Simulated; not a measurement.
A run on a 4-atom cell of Zn2SeS (R3m) from a materials database left the output below. The geometry is the r2SCAN minimum.

The cell given to it:
```xyz
4
Lattice="1.9539 1.1281 6.3873 -1.9539 1.1281 6.3873 0.0000 -2.2562 6.3873" Properties=species:S:1:pos:R:3 pbc="T T T"
Zn    0.0000    0.0000    0.0723
Zn    0.0000    0.0000    9.5118
Se    0.0000    0.0000   11.9654
S     0.0000    0.0000    2.4027
```

The output, standing remarks left out:
```
Pseudopotential: Zn, paw, valence charge 12, recommended cutoff 500 eV (meta_gga)
Pseudopotential: Se, paw, valence charge 16, recommended cutoff 500 eV (meta_gga)
Pseudopotential: S, paw, valence charge 6, recommended cutoff 500 eV (meta_gga)
Functional definition: r2SCAN
Crystal: 4 atoms, lattice volume = 84.473 Å³
Basis set: ecut = 500 eV, 2135 PW (Γ)
Bands: 28, of which v1, the nominal top of the filled ones, is band 23 counted from 1 (22 counted from 0)
Symmetry: 6 space group operations
Space group: R3m (ITA 160)
k-points: 13 of 64 (time reversal used)
preconditioner: auto → Resta (q_TF=auto, 2.465 Å⁻¹)  ε∞=5.3  [insulator: Δε(μ)=2.065 eV  ℏωp=24.2 eV]
SCF 1 converged in 9 iterations: F = -13038.846937 eV  dr2 = 2.71e-8
Free energy (F): -13038.846937 eV
Fermi energy:    6.271730 eV
--- Per-component energies (eV) ---
  E_band       = -399.957357
  E_kinetic    = 487.290510
  E_local      = -6665.888942
  E_nonlocal   = 669.542033
  E_hartree    = 3010.696875
  E_xc         = -438.036922
  E_vxc        = -307.521668
  E_paw        = -6235.432757
  E_vpaw       = -620.175080
  E_vtau       = 15.397335
  E_ewald      = -3864.777664
  E_core_change = -2.239774
--- G₀W₀: ω_p = 27.4016 eV, 64 q-points, 317 empty bands' worth ---
    ik  band        ε_KS         Σx   Σc(E_QP)       V_xc       Z   E_QP_lin       E_QP  E_QP is
     0    22      6.2717   -22.3083     2.2665   -19.4456  0.8010     5.6736     5.6756  root
     0    23      6.2717   -22.3083     2.2665   -19.4456  0.8010     5.6736     5.6756  root
     0    24      8.3007    -9.0359    -3.9136   -13.1443  0.8228     8.4956     8.4954  root
     0    25      9.6131    -8.6514    -4.0713   -13.0586  0.8230     9.9496     9.9490  root
     3    22      5.6029   -21.9198     2.3275   -18.9621  0.7974     4.9705     4.9728  root
     3    23      5.7322   -21.6426     2.3296   -18.6745  0.7994     5.0914     5.0938  root
     3    24      9.6798    -8.6888    -4.0719   -13.0547  0.8203     9.9743     9.9738  root
     3    25     10.5831    -7.9240    -3.9831   -12.1735  0.8234    10.8499    10.8495  root
     6    22      5.2181   -21.1634     2.3466   -18.1626  0.7973     4.5613     4.5639  root
     6    23      5.2987   -21.0653     2.3892   -18.0075  0.7979     4.6273     4.6301  root
     6    24      9.4745    -8.3032    -3.9102   -12.4634  0.8238     9.7248     9.7244  root
     6    25      9.6283    -7.5261    -3.6586   -11.3178  0.8297     9.7615     9.7614  root
     7    22      6.1596   -21.9565     2.2543   -19.0977  0.8015     5.5529     5.5550  root
     7    23      6.1596   -21.9565     2.2543   -19.0977  0.8015     5.5529     5.5550  root
     7    24      9.0767    -9.2277    -3.9652   -13.4461  0.8181     9.3303     9.3298  root
     7    25      9.7771    -8.8268    -4.0747   -13.2311  0.8227    10.1073    10.1067  root
    11    22      4.3186   -20.4476     2.6145   -17.1008  0.7918     3.5829     3.5864  root
    11    23      4.6141   -20.0459     2.3747   -16.9729  0.7982     3.9128     3.9158  root
    11    24     10.4768    -8.0676    -3.9054   -12.2292  0.8240    10.7333    10.7328  root
    11    25     10.6038    -7.9689    -3.9111   -12.1205  0.8241    10.8446    10.8442  root
    12    22      6.0317   -21.4777     2.2300   -18.6345  0.8024     5.4163     5.4185  root
    12    23      6.0317   -21.4777     2.2300   -18.6345  0.8024     5.4163     5.4185  root
    12    24      9.4599    -8.3568    -4.1918   -12.8585  0.8183     9.7703     9.7698  root
    12    25     10.0354    -8.8016    -4.1408   -13.2685  0.8218    10.3621    10.3615  root
```

The points are ik 0 = (0, 0, 0) (Γ), ik 3 = (0, 1/4, 1/4), ik 6 = (0, -1/2, -1/2), ik 7 = (1/4, 1/4, 1/4), ik 11 = (1/4, -1/2, -1/4), ik 12 = (-1/2, -1/2, -1/2); band 23 is the last filled one.

Problem. Which of these blocks stood in the input: relax, gw, phonons, dielectric, magnetization (spin_orbit)?

Solution. gw. The quasiparticle table needs the gw block.

Problem. Which k mesh was typed?

Solution. 4×4×4, Γ-centred.

Problem. How were the bands filled?

Solution. Fixed occupations.

Run as `dft run input.yaml --threads 2 --pin off --max-ram 3686MiB --backend cpu --events-out ev --progress --plain --runs-dir out`. It took 2.7 min on 2 threads of Intel(R) Xeon(R) 6975P-C (Granite Rapids), with other jobs on the host, load about 0.3 per core; peak host memory 1.6 GiB.

The values are computed, spin-unpolarised, and not measurements.
